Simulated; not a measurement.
A plane-wave DFT run (scalar-relativistic PAW potentials unless the input names others): input and command.

```yaml
crystal:
  lattice:
    - [3.6753822164, 0.0, 0.0]
    - [-1.8376911082, 3.1193148807, 0.0]
    - [0.0, 0.0, 32.0795556345]
  atoms:
    - { symbol: S, position: [0.3315319232, 0.6630638464, 0.4521972218] }
    - { symbol: Hf, position: [0.666952539, 0.333905078, 0.4964086874] }
    - { symbol: Se, position: [0.0015155378, 0.0030310756, 0.5478296871] }
  periodic: [true, true, false]
basis:
  ecutwfc: 420
kpoints:
  mp_grid: { grid: [9, 9, 1] }
  KSPACING: 60
hamiltonian:
  xc: pbe
  dispersion: d3bj
scf:
  occupations: { method: gaussian, width: 0.02 }
  max_iter: 60
output:
  forces: true
  eigenvalues: true
  stress: true
```

```bash
dft run input.yaml --threads 2 --pin off --max-ram 6144MiB --backend cpu --events-out ev --progress --plain --runs-dir out
```

Question: What is wrong with this input?

Answer: The program refuses it, because of a keyword of another program (kpoints.KSPACING: not typed → 60). Without that key it is accepted.

Abridged log:
```
Error: YAML parse error: error: line 15 column 3: unknown field `KSPACING`, expected one of mp_grid, list, band_path, initial_grid, further_shifts
  --> <input>:15:3
   |
13 | kpoints:
14 |   mp_grid: { grid: [9, 9, 1] }
15 |   KSPACING: 60
   |   ^ unknown field `KSPACING`, expected one of mp_grid, list, band_path, initial_grid, further_shifts
16 | hamiltonian:
17 |   xc: pbe
   |
```